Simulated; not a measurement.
AlN:

```
Al N
1.0
     3.11300    0.00000    0.00000
    -1.55650    2.69594    0.00000
     0.00000    0.00000    4.98100
Al N
2 2
Direct
  0.66667 0.33333 0.50000
  0.33333 0.66667 0.00000
  0.66667 0.33333 0.88000
  0.33333 0.66667 0.38000
```

Base run:

- Program: an electronic-structure code
- Functional: PBE
- Potentials or basis: all-electron LAPW, scalar-relativistic
- Cutoff: 346 eV
- Density cutoff: 1384 eV
- Basis error allowed: 0.002 eV/atom
- k mesh: 10 × 10 × 6
- Occupations: fermi-dirac, width 0.05 eV
- Spin: no spin polarisation

Its results: band gap on the k mesh 4.22 eV, direct; pressure 3.6 GPa; largest force 0.129 eV/Å.

Question: After a change of settings the same cell gave: band gap on the k mesh 4.89 eV, direct; pressure -0.9 GPa; largest force 0.123 eV/Å. Which change was it?
A. functional from PBE to LDA
B. functional from PBE to PBEsol
C. functional from PBE to r2SCAN

Answer: C.

r2SCAN gives the wider gap, since meta-GGAs in the generalised Kohn-Sham scheme recover part of the derivative discontinuity.

Not every run made on this cell is shown here.

Wall times with 4 atoms in the input: LDA band structure, 15 s; PBEsol band structure, 15 s; PBE band structure, 16 s; r2SCAN band structure, 16 s. They ran on 2 threads of AMD EPYC 7B13 (Zen 3). Each time covers all that its run computed. The hosts were shared, so the times are rough. The program was a development build.
